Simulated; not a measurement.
This script makes an equation of state with a fit of BaMg₂Sb₂, space group P-3m1 with the program, Python API.

The script, `run_eos.py`:
```python
import warnings

import dft as az
import numpy as np
from pymatgen.analysis.eos import EOS

OCCUPATIONS = "Marzari-Vanderbilt"
SMEARING_WIDTH = 0.05
CUTOFF_EV = 420
XC = "pbesol"
KMESH = (6, 6, 4)

VECTORS = np.array([
    [4.77, 0.0, 0.0],
    [-2.385, 4.13094, 0.0],
    [0.0, 0.0, 8.1],
])
SITES = [
    ("Ba", (0.0, 0.0, 0.0)),
    ("Mg", (1 / 3, 2 / 3, 0.6247)),
    ("Mg", (2 / 3, 1 / 3, 0.3753)),
    ("Sb", (1 / 3, 2 / 3, 0.268)),
    ("Sb", (2 / 3, 1 / 3, 0.732)),
]


def build(cell):
    crystal = az.Crystal(lattice=az.Lattice.of(cell))
    for symbol, position in SITES:
        crystal = crystal.atom(symbol, position)
    return crystal


def main() -> None:
    warnings.simplefilter("ignore", az.DeckWarning)

    volumes, energies, pressures = [], [], []
    for scale in np.linspace(0.92, 1.08, 7):
        cell = VECTORS * scale ** (1 / 3)
        model = (
            build(cell).calculation()
            .occupations(OCCUPATIONS, width=SMEARING_WIDTH)
            .basis(CUTOFF_EV)
            .functional(XC)
            .kpoints(*KMESH)
            .stress()
        )
        report = model.run(threads=1, backend="cpu").report
        volumes.append(abs(np.linalg.det(cell)) / len(SITES))
        energies.append(report["free_energy_ev"] / len(SITES))
        pressures.append(np.trace(report["stress_gpa"]) / 3)
        print(f"V = {volumes[-1]:8.4f} A^3/atom  F = {energies[-1]:.5f} eV/atom  P = {pressures[-1]:8.3f} GPa")

    for form in ["pourier_tarantola", "birch_murnaghan"]:
        fit = EOS(eos_name=form).fit(volumes, energies)
        print(f"{form:18s} V0 {fit.v0:8.4f} A^3/atom  B0 {fit.b0_GPa:7.1f} GPa  B1 {fit.b1:5.2f}")


if __name__ == "__main__":
    main()
```

Its results, one of them left out:

| V (Å³/atom) | F less the lowest row shown (meV/atom) |
| --- | --- |
| 29.368 | 22.46 |
| 30.219 | 7.56 |
| 31.070 | 0.00 |
| 31.921 | ? |
| 32.773 | 3.18 |
| 33.624 | 12.36 |
| 34.475 | 25.74 |

What is the missing energy at 31.921 Å³ an atom?

A third-order Birch-Murnaghan fit, E = E0 + (9 V0 B0 / 16) [(t - 1)³ B' + (t - 1)² (6 - 4t)] with t = (V0/V)^(2/3), through the 6 rows shown gives V0 = 31.663 Å³, B0 = 40.4 GPa, B' = 4.20 and E0 = -1.45 meV. At V = 31.921 Å³, t = 0.99459, and the fit interpolates to -1.18 meV. The run gave -1.18 meV, a miss of 0.00 meV.

Shape and fractional positions are held along the curve, so the bulk modulus is an upper value where they are free to relax. Pressure is positive in compression. The structure is a deposited one; some such entries were measured under pressure or heat, so a shift against it needn't be the functional's error alone. The whole script took 54 s on 1 thread of Arm Neoverse V1, with other jobs on the host, peak memory 0.61 GiB.
